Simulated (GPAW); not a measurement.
Na2S:

```
S Na
1.0
     0.00000    3.27350    3.27350
     3.27350    0.00000    3.27350
     3.27350    3.27350    0.00000
S Na
1 2
Direct
  0.00000 0.00000 0.00000
  0.75000 0.75000 0.75000
  0.25000 0.25000 0.25000
```

- Program: GPAW 26.7.0
- Task: relaxation of cell and atoms
- Functional: PBEsol
- Dispersion: D3(BJ)
- Potentials or basis: PAW data sets generated in the run's folder for this functional
- Cutoff: 800 eV
- Basis: pw
- k mesh: 7 × 7 × 7
- Occupations: fermi-dirac, width 0.05 eV
- Spin: no spin polarisation

At the start: pressure -2.1 GPa; volume 23.39 Å³/atom.

Problem. Where does the relaxation end?

Solution. Over 4 steps the energy falls by 11.7 meV/atom and the volume is 21.74 Å³/atom (-7.1 %); space group Fm-3m (No. 225, to 0.05 Å).

The path:
```
step  energy change (eV)  largest force (eV/Å)  pressure (GPa)  volume (Å³)
   1              0.0000                0.0000           -2.14        70.16
   2             -0.0040                0.0000           -2.03        69.84
   3             -0.0348                0.0000            0.23        64.75
   4             -0.0351                0.0000           -0.02        65.21
```

Final structure:
```yaml
crystal:
  lattice:
    - [0.00000, 3.19465, 3.19465]
    - [3.19465, 0.00000, 3.19465]
    - [3.19465, 3.19465, 0.00000]
  atoms:
    - { symbol: S, position: [0.00000, 0.00000, 0.00000] }
    - { symbol: Na, position: [0.75000, 0.75000, 0.75000] }
    - { symbol: Na, position: [0.25000, 0.25000, 0.25000] }
```

Caveat: the real-space grid changes only in steps as the cell moves.

Time and hardware: the PBEsol+D3(BJ) cell relaxation behind this (3 atoms in its input) needed 78 s (wall time) on one thread of Arm Neoverse V2. The host was shared with other jobs, which can slow a run.
